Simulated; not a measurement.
**Mn$_{3}$Rh: from the end of a run back to its start**

System: Mn$_{3}$Rh, a measured crystal structure (space group Pm-3m); the cell holds 4 atoms. The computed pressure is over 10 GPa in size, so the cell is far from the computed equilibrium volume. Source: COD entry 1523211; the sample's temperature and pressure aren't taken into account, and it need not be the stable phase.

```xyz
4
Lattice="3.8133 0.0000 0.0000 0.0000 3.8133 0.0000 0.0000 0.0000 3.8133" Properties=species:S:1:pos:R:3 pbc="T T T"
Mn    0.0000    1.9066    1.9066
Mn    1.9066    0.0000    1.9066
Mn    1.9066    1.9066    0.0000
Rh    0.0000    0.0000    0.0000
```

Numbers behind element symbols give the atom's place in this list.

Method: development build ahead of 0.2.0, DFT, PBEsol, PAW, plane waves, scalar-relativistic.

```yaml
plane_wave_cutoff: 420 eV
k_point_mesh: 8×8×8 (Γ-centred)
occupations: Fermi–Dirac smearing, 0.05 eV
valence_electrons: 62
```

The total moment includes the space between the atomic spheres.

In a plain SCF nothing is tried after convergence. By default the program goes on after convergence only on a hint of a lower state. With a search on, the program may also reshape the start on open shells.

One run gave this history:

```json
{"iteration": "1", "Harris–Foulkes energy + 17957 (eV)": "0.4883", "largest residual (eV)": "2.19e+02", "M (μB)": "5.74", "absolute moment (μB)": "7.98"}
{"iteration": "2", "Harris–Foulkes energy + 17957 (eV)": "11.7584", "largest residual (eV)": "2.28e+01", "M (μB)": "8.48", "absolute moment (μB)": "8.67"}
{"iteration": "3", "Harris–Foulkes energy + 17957 (eV)": "13.7959", "largest residual (eV)": "1.10e+00", "M (μB)": "9.01", "absolute moment (μB)": "9.31"}
{"iteration": "4", "Harris–Foulkes energy + 17957 (eV)": "13.6321", "largest residual (eV)": "3.87e-01", "M (μB)": "9.17", "absolute moment (μB)": "9.47"}
{"iteration": "5", "Harris–Foulkes energy + 17957 (eV)": "13.4868", "largest residual (eV)": "8.09e-01", "M (μB)": "9.21", "absolute moment (μB)": "9.36"}
{"iteration": "6", "Harris–Foulkes energy + 17957 (eV)": "13.4921", "largest residual (eV)": "1.62e-01", "M (μB)": "9.07", "absolute moment (μB)": "9.28"}
{"iteration": "7", "Harris–Foulkes energy + 17957 (eV)": "13.4752", "largest residual (eV)": "9.52e-02", "M (μB)": "9.06", "absolute moment (μB)": "9.23"}
{"iteration": "8", "Harris–Foulkes energy + 17957 (eV)": "13.4568", "largest residual (eV)": "6.87e-02", "M (μB)": "9.00", "absolute moment (μB)": "9.18"}
{"iteration": "10", "Harris–Foulkes energy + 17957 (eV)": "13.4209", "largest residual (eV)": "7.64e-03", "M (μB)": "8.66", "absolute moment (μB)": "8.83"}
{"iteration": "11", "Harris–Foulkes energy + 17957 (eV)": "13.4171", "largest residual (eV)": "5.37e-03", "M (μB)": "8.48", "absolute moment (μB)": "8.66"}
{"iteration": "12", "Harris–Foulkes energy + 17957 (eV)": "13.4152", "largest residual (eV)": "8.73e-04", "M (μB)": "8.29", "absolute moment (μB)": "8.47"}
{"iteration": "13", "Harris–Foulkes energy + 17957 (eV)": "13.4138", "largest residual (eV)": "3.01e-04", "M (μB)": "8.05", "absolute moment (μB)": "8.24"}
{"iteration": "15", "Harris–Foulkes energy + 17957 (eV)": "13.4135", "largest residual (eV)": "5.48e-06", "M (μB)": "7.92", "absolute moment (μB)": "8.12"}
{"iteration": "16", "Harris–Foulkes energy + 17957 (eV)": "13.4135", "largest residual (eV)": "1.91e-06", "M (μB)": "7.92", "absolute moment (μB)": "8.12"}
{"iteration": "17", "Harris–Foulkes energy + 17957 (eV)": "13.4135", "largest residual (eV)": "9.00e-09", "M (μB)": "7.92", "absolute moment (μB)": "8.12"}
```

It ended ferromagnetic, site moments Mn1 2.57, Mn2 2.57, Mn3 2.57, Rh4 0.08 μB, total 7.92 μB per cell, no gap on the k-mesh.

Q: These set-ups ended in different states. Which one gave the run above?
A. opposed moments +++-, plain SCF [Mn1 4.50, Mn2 4.50, Mn3 4.50, Rh4 -1.00 μB]
B. a moment on one site alone, plain SCF [Rh4 1.00 μB]
C. opposed moments +-+-, default search for lower states [Mn1 4.50, Mn2 -4.50, Mn3 4.50, Rh4 -1.00 μB]
D. parallel moments scaled by 0.2, plain SCF [Mn1 0.90, Mn2 0.90, Mn3 0.90, Rh4 0.20 μB]

A: A. The others ended as follows, with energies against this run: “a moment on one site alone, plain SCF” non-magnetic, +52.0 meV/atom; “parallel moments scaled by 0.2, plain SCF” ferromagnetic, -0.3 meV/atom; “opposed moments +-+-, default search for lower states” ferrimagnetic, -312 meV/atom.

Run times: 4 timed runs behind this (inputs of 4 atoms) took 7.9 to 20 s of wall time each, on 2 threads (processor not recorded).
